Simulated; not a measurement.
# MnRh (P4/mmm): exchange couplings and spin waves

How strongly are the moments of MnRh (P4/mmm) coupled, and at what temperature would they order?

Program: an electronic-structure code. Level of theory: DFT PBEsol, scalar-relativistic, plane waves, PAW. These are calculated values, not measurements.

3 further runs of the same task are left out: 1 for a known fault of the program, 1 that didn't finish, 1 set aside as unsound or not needed.

**1. The structure to begin with**

Symmetry: P4/mmm, No. 123, tetragonal system. Conventional cell: a = 2.779 Å, b = 2.779 Å, c = 3.560 Å, α = 90.00°, β = 90.00°, γ = 90.00°. Mn (site symmetry 4/mmm) is surrounded by 8 Rh at 2.65 Å and 4 Mn at 2.78 Å. Around Rh (site symmetry 4/mmm) lie 8 Mn at 2.65 Å and 4 Rh at 2.78 Å.

Coordinates:

```
CELL_PARAMETERS angstrom
2.77893 0.00000 0.00000
0.00000 2.77893 0.00000
0.00000 0.00000 3.56000
ATOMIC_POSITIONS crystal
Mn 0.00000 0.00000 0.00000
Rh 0.50000 0.50000 0.50000
```

The cell is the deposited one, not relaxed. An earlier run on this cell at PBEsol gave -8.56 GPa at 13.746 Å³/atom (12×12×10 mesh), no gap, moments in the atoms' spheres Mn 3.19; Rh 0.07 μB. The cell is stretched at this level.

**2. Exchange couplings, spin waves and anisotropy by the force theorem**

input.yaml

```yaml
crystal:
  lattice:
    - [2.7789289088, 0.0, 0.0]
    - [0.0, 2.7789289088, 0.0]
    - [0.0, 0.0, 3.5599990504]
  atoms:
    - { symbol: Mn, position: [0.0, 0.0, 0.0], spin: 3.51 }
    - { symbol: Rh, position: [0.5, 0.5, 0.5] }
basis:
  ecutwfc: 420
  ecutrho_ratio: 4
kpoints:
  mp_grid: { grid: [10, 10, 8] }
  band_path:
    path:
      - [[0.0, 0.0, 0.0], [0.0, 0.5, 0.0], [0.5, 0.5, 0.0], [0.0, 0.0, 0.0], [0.0, 0.0, 0.5], [0.0, 0.5, 0.5], [0.5, 0.5, 0.5], [0.0, 0.0, 0.5]]
      - [[0.0, 0.5, 0.0], [0.0, 0.5, 0.5]]
      - [[0.5, 0.5, 0.0], [0.5, 0.5, 0.5]]
    npoints: 6
hamiltonian:
  xc: pbesol
scf:
  occupations: { method: gaussian, width: 0.05 }
  lower_state_search: "off"
output:
  forces: true
  stress: true
  eigenvalues: true
  populations: true
  eigenstates:
    nscf_kmesh: { grid: [10, 10, 8] }
    top_band: c36
    exchange_couplings: { magnetic: [{ site: 0 }] }
    magnetocrystalline_anisotropy: {}
magnetization:
  spin_polarized: true
checkpoint:
  read: start.run
  write: ck
  compress: false
  write_wavefunctions: false
  write_every: 100000
```

start.run is the folder with the converged state of an earlier run on this cell.

On the command line:

```sh
dft run input.yaml --threads 4 --pin off --max-ram 9216MiB --backend cpu --events-out ev --progress --plain --runs-dir out
```

What it wrote:

```text
Warning: checkpoint.read: spin seed differs: saved dc934aeeb8f2…, current ceb8661096c6…; the loaded state replaces the seed-built initial guess (but the starting_ns of a DFT+U solve that opens without the state's occupation matrices), so the run may converge into the producing seed's basin, or, where the symmetry group that follows from this deck's starting moments and starting_ns does not hold the saved magnetisation, lose that magnetisation at its first build. Where atoms have moved since the state was saved, this difference can also decide whether moments are moved with them. A self-consistent run of this deck without the state starts from its starting moments and, under a DFT+U term, its starting_ns
Warning: RAYON_NUM_THREADS=4 ignored (pool sized by the plan → 4); use --threads N
Engine: dft, aarch64-unknown-linux-gnu
Pseudopotentials: kind: paw
Pseudopotential: Mn, paw, valence charge 15, recommended cutoff 420 eV (normal), Mn.paw
Pseudopotential: Rh, paw, valence charge 17, recommended cutoff 420 eV (normal), Rh.paw
Functional definition: PBEsol
  exchange = pbesol_x
  correlation = pbesol_c
Crystal: 2 atoms, lattice volume = 27.492 Å³
Basis set: ecut = 420 eV, 543 PW (Γ), exchange–correlation on 40×40×48 points (8 copies of the dense FFT grid, shifted against one another)
Bands: 22, of which v1, the nominal top of the filled ones, is band 16 counted from 1 (15 counted from 0)
Symmetry: 16 space group operations
Space group: P4/mmm (ITA 123), of the structure as read, at distance tolerance 3.0e-5 Å
Magnetic group: BNS 123.339 (UNI 999), of the structure as read, at distance tolerance 3.0e-5 Å
k-points: 105 of 800
Non-local potential: Mn, projectors of the file, l = 0: 3, l = 1: 2, l = 2: 3, l = 3: 1
Non-local potential: Rh, projectors of the file, l = 0: 3, l = 1: 2, l = 2: 2, l = 3: 1
PAW form: soft (Blöchl's): semilocal exchange-correlation on the pseudo side does not see the compensation charge
PAW frozen core: Mn, regenerated for the run's functional, and the local potential with it (the file was generated under x = pbe(κ = 0.804, μ = 0.2195149727645171), c = pbe(β = 0.06672455060314922))
PAW frozen core: Rh, regenerated for the run's functional, and the local potential with it (the file was generated under x = pbe(κ = 0.804, μ = 0.2195149727645171), c = pbe(β = 0.06672455060314922))
PAW one-centre angular grid: Mn, 590 points (default); XC on 64 Gauss nodes
PAW one-centre angular grid: Rh, 590 points (default); XC on 64 Gauss nodes
Initial density: read from a saved state, or passed on in memory by an earlier SCF of this step, an earlier step, the calling program or the single point that the run made first
Stability of the state it starts from, as read at its close in the collinear treatment: not read negative (Ritz values of 1 − χ₀K, real part plus size of imaginary part, from 0.63 to 0.68, by its mixing steps under the symmetry group of the SCF that read it); its run was given moments
Starting moments: Σ|m| = 3.51 μB on 1 of 2 sites; this step starts from the density that it was given
Initial wavefunctions: pseudopotential atomic-orbital guess
Functional: x = pbesol(κ = 0.804, μ = 0.12345679012345678), c = pbesol(β = 0.046)
iter 1 solved again at ethr=6.51e-7 eV; its pass at ethr=3.10e-3 eV (dr2=2.08e-4 eV) is discarded
SCF iter   1: F=—  HF=-10207.457317 eV  |F-HF|=—  |Δ(HF+E_count)|=         —  Δρ=1.92e-3 (↑1.92e-3 ↓1.25e-3)  dr2=2.25e-4  dr2_m=4.76e-4  M=3.312 μB ∫|m|=3.468 μB  β_m=0.30  ethr=6.51e-7  ⟨swp⟩=2.4  Hψ=28450  notcnv=0
preconditioner: auto → none  [metal: Δε(μ)=0.000 eV  Ē_g=7.691 eV  σ=0.050 eV  W_gap=0.00  n_scr=6 (ndim 8)  ℏωp=28.3 eV  f_vac=0.000  D(μ)=2.11/eV (n_scr^D=28)]
SCF iter   2: F=—  HF=-10207.457404 eV  |F-HF|=—  |Δ(HF+E_count)|=   8.74e-5  Δρ=1.54e-3 (↑1.23e-3 ↓1.54e-3)  dr2=6.82e-4  dr2_m=3.39e-4  M=3.305 μB ∫|m|=3.463 μB  β_m=0.44  ethr=6.51e-7  ⟨swp⟩=2.0  Hψ=5788  notcnv=0
SCF iter   3: F=—  HF=-10207.458179 eV  |F-HF|=—  |Δ(HF+E_count)|=   7.74e-4  Δρ=2.85e-3 (↑2.85e-3 ↓2.45e-3)  dr2=1.02e-2  dr2_m=6.72e-5  M=3.317 μB ∫|m|=3.472 μB  β_m=0.10  ethr=6.51e-7  ⟨swp⟩=2.0  Hψ=8609  notcnv=0  recentre
SCF iter   4: F=—  HF=-10207.457404 eV  |F-HF|=—  |Δ(HF+E_count)|=   7.74e-4  Δρ=9.08e-4 (↑9.08e-4 ↓7.76e-4)  dr2=1.73e-5  dr2_m=1.60e-4  M=3.305 μB ∫|m|=3.463 μB  β_m=0.16  ethr=6.51e-7  ⟨swp⟩=2.1  Hψ=7754  notcnv=0
SCF iter   5: F=—  HF=-10207.457450 eV  |F-HF|=—  |Δ(HF+E_count)|=   4.56e-5  Δρ=3.67e-4 (↑3.45e-4 ↓3.67e-4)  dr2=9.40e-7  dr2_m=3.14e-5  M=3.300 μB ∫|m|=3.459 μB  β_m=0.30  ethr=5.40e-8  ⟨swp⟩=2.1  Hψ=6887  notcnv=0
SCF iter   6: F=—  HF=-10207.457461 eV  |F-HF|=—  |Δ(HF+E_count)|=   1.11e-5  Δρ=6.69e-5 (↑6.69e-5 ↓6.34e-5)  dr2=4.35e-7  dr2_m=6.62e-7  M=3.296 μB ∫|m|=3.456 μB  β_m=0.56  ethr=2.94e-9  ⟨swp⟩=2.0  Hψ=7920  notcnv=0
SCF iter   7: F=—  HF=-10207.457461 eV  |F-HF|=—  |Δ(HF+E_count)|=   2.72e-7  Δρ=3.44e-5 (↑3.44e-5 ↓2.92e-5)  dr2=8.15e-8  dr2_m=2.13e-7  M=3.295 μB ∫|m|=3.456 μB  β_m=0.71  ethr=3.13e-10  ⟨swp⟩=2.9  Hψ=16707  notcnv=0
SCF iter   8: F=-10207.457461 eV  HF=-10207.457461 eV  |F-HF|=2.92e-8  |Δ(HF+E_count)|=   1.06e-7  Δρ=1.25e-5 (↑1.25e-5 ↓7.73e-6)  dr2=4.29e-8  dr2_m=1.60e-8  M=3.295 μB ∫|m|=3.456 μB  ethr=2.55e-10  ⟨swp⟩=4.4  Hψ=16721  notcnv=0
SCF 1 converged in 8 iterations: F = -10207.457461 eV  dr2 = 4.29e-8
NSCF: frozen V_eff on 57 k-points
NSCF: frozen V_eff on 105 k-points
Magnetocrystalline anisotropy: 0 of 105 k-points coupled
Magnetocrystalline anisotropy: 64 of 105 k-points coupled
Magnetocrystalline anisotropy: 105 of 105 k-points coupled
Exchange couplings: 0 of 2 parts done
Exchange couplings: 1 of 2 parts done
Exchange couplings: 0 of 5 parts done
Exchange couplings: 1 of 5 parts done
Exchange couplings: 2 of 5 parts done
Exchange couplings: 3 of 5 parts done
Exchange couplings: 4 of 5 parts done
SCF converged after 8 iterations
Magnetization: 3.2955 μB (17.6477 up, 14.3523 down)
Absolute magnetization: 3.4525 μB (∫|ρ↑−ρ↓|, with the PAW one-centre terms)
Spin contamination: 0.1832 ħ² per cell (⟨S²⟩ above its minimum at these occupations)
Per-site moments (μB) at R_I (Å): [(3.1657765253497128, 1.0936791077758272), (0.05502879034732455, 1.0936791077758272)]
Free energy (F): -10207.457461 eV
Harris-Foulkes:  -10207.457461 eV  (|F-HF|=2.92e-8)
Internal energy: -10207.454770 eV  (E = F + TS)
E sigma→0 (E₀):  -10207.456115 eV
Entropy (-TS):   -0.002691 eV (-1.346 meV/atom)
Fermi energy:    18.798403 eV
--- Per-component energies (eV) ---
  E_band       = -320.477634
  E_kinetic    = 874.735461
  E_local      = -3401.917809  (includes V_loc(G=0)·N_el)
  E_nonlocal   = 602.151843
  E_hartree    = 1298.417109
  E_xc         = -332.665560
  E_vxc        = -421.960159  (∫ρ·V_xc dr)
  E_paw        = -4795.143421  (= ΣΔE_a)
  E_vpaw       = -570.314012  (= ΣTr[D̂ρ^β])
  E_aug_tail   = 0.000812  (compensation charges beyond the density's cutoff)
  E_ewald      = -4453.479055
  E_core_change = 0.445850  (= ΣΔE_core)
  E_smearing   = -0.002691  (= −TS)
  E_closure    = 0.000000  (closes the sum)
  Σ components = -10207.457461   (vs F -10207.457461, Δ=0.00e0)
--- Forces (eV/Å), atoms counted from 1 ---
  atom   1  Mn    -0.00000000    -0.00000000     0.00000000
  atom   2  Rh     0.00000000     0.00000000     0.00000000
  max |Σ_I F_I| component: 1.01e-28 eV/Å
--- Stress (GPa, compression-positive) ---
       -6.895404       0.000000       0.000000
        0.000000      -6.895404       0.000000
        0.000000       0.000000     -12.884758
  P = ⅓ Tr σ = -8.8919 GPa (-88.919 kbar)
--- Band table (eV; the first three rows and the last of 210) ---
  k-point 0 ↑: bands = ["-61.7771", "-59.6062", "-30.6310", "-30.5758", "-30.5758", "-27.5100", "-27.3638", "-27.3638", "10.7454", "13.3021", "13.6408", "16.0791", "16.0791", "16.6584", "17.2602", "17.9519", "19.0438", "19.3073", "19.3073", "22.7823", "30.3020", "30.3020"]
  k-point 1 ↑: bands = ["-61.7768", "-59.6064", "-30.6297", "-30.5752", "-30.5752", "-27.5155", "-27.3644", "-27.3644", "10.9678", "13.3991", "13.7316", "16.1547", "16.1547", "16.5268", "17.3069", "17.8652", "18.9867", "19.0971", "19.0971", "21.8743", "30.7490", "30.7490"]
  k-point 2 ↑: bands = ["-61.7762", "-59.6069", "-30.6265", "-30.5738", "-30.5738", "-27.5290", "-27.3659", "-27.3659", "11.6031", "13.6337", "13.9926", "16.1686", "16.3822", "16.3822", "17.4348", "17.6276", "18.5693", "18.5693", "18.8337", "20.0695", "31.9715", "31.9715"]
  k-point 104 ↓: bands = ["-59.4856", "-58.3021", "-27.5653", "-27.5653", "-27.3924", "-27.2909", "-27.2909", "-27.2555", "14.2466", "15.0900", "15.0900", "17.2628", "17.9871", "17.9871", "18.2218", "19.7168", "20.7183", "21.6769", "27.6653", "27.6653", "28.1042", "28.1042"]
--- Löwdin populations: 2 sites ---
  site symbol       q [e]    m [muB]
     0     Mn     14.5161     3.3022
     1     Rh     17.1789     0.0216
  spilling = 0.009531 (of n_electrons = 32.000000)
```

Wall time 1.9 min (4 threads of Arm Neoverse N1, shared host); peak memory 0.94 GiB.

Read off: volume 13.746 Å³/atom, pressure -8.89 GPa, a metal on this mesh, moments in the atoms' spheres Mn 3.17; Rh 0.06 μB.

The couplings, shell by shell. The energy is minus the sum of J e_i·e_j over ordered pairs of unit vectors, so each pair counts twice and positive J favours parallel moments:

```
atom  partner  distance (Å)  neighbours  J (meV)
 Mn1      Mn1          2.78           4  -46.496
 Mn1      Mn1          3.56           2    1.892
 Mn1      Mn1          3.93           4   -5.011
 Mn1      Mn1          4.52           8   -3.934
 Mn1      Mn1          5.30           8    6.809
 Mn1      Mn1          5.56           4   -1.938
 Mn1      Mn1          6.21           8   -0.632
 Mn1      Mn1          6.60           8   -0.878
 Mn1      Mn1          7.12           2    0.492
 Mn1      Mn1          7.16          16    0.198
 Mn1      Mn1          7.64           8   -1.150
 Mn1      Mn1          7.86           4    0.300
 Mn1      Mn1          8.13           8    0.574
 Mn1      Mn1          8.34           4   -0.253
```

Spin-wave energies at the named points (meV):

```csv
point,modes
Γ,0.00
X,-224.73
M,-546.73
Γ,0.00
Z,39.64
R,-364.85
A,-366.05
Z,39.64
X,-224.73
R,-364.85
M,-546.73
A,-366.05
```

Anisotropy by the force theorem, counted from the first direction:

| direction | energy (meV/cell) | spread over meshes (meV/cell) |
| --- | --- | --- |
| (0.00, 0.00, 1.00) | 0.0000 | 0.000 |
| (1.00, 0.00, 0.00) | -0.3380 | 0.503 |
| (0.71, 0.71, 0.00) | -0.3410 | 0.488 |
| (0.71, 0.00, 0.71) | -0.1661 | 0.254 |

**3. Outcome**

| quantity | value |
| --- | --- |
| strongest shell | Mn–Mn at 2.78 Å, J = -46.496 meV × 4 |
| highest spin wave on the path | 41.1 meV |
| mean-field ordering temperature | 1785 K at q = (-0.50, -0.50, 0.00) |
| anisotropy | not resolved |

What this shows: The shell that weighs most is Mn–Mn at 2.78 Å and favours opposed moments. A spin-wave branch goes negative, so this collinear order is unstable against turning the moments. Mean-field theory leaves out fluctuations and tends to put the ordering too high. The program gives no random-phase temperature (state not lowest). The couplings belong to the order typed, which need not be the compound's real one. The anisotropy, 0.3410 meV per cell, is smaller than its spread over meshes, so no easy axis is named.
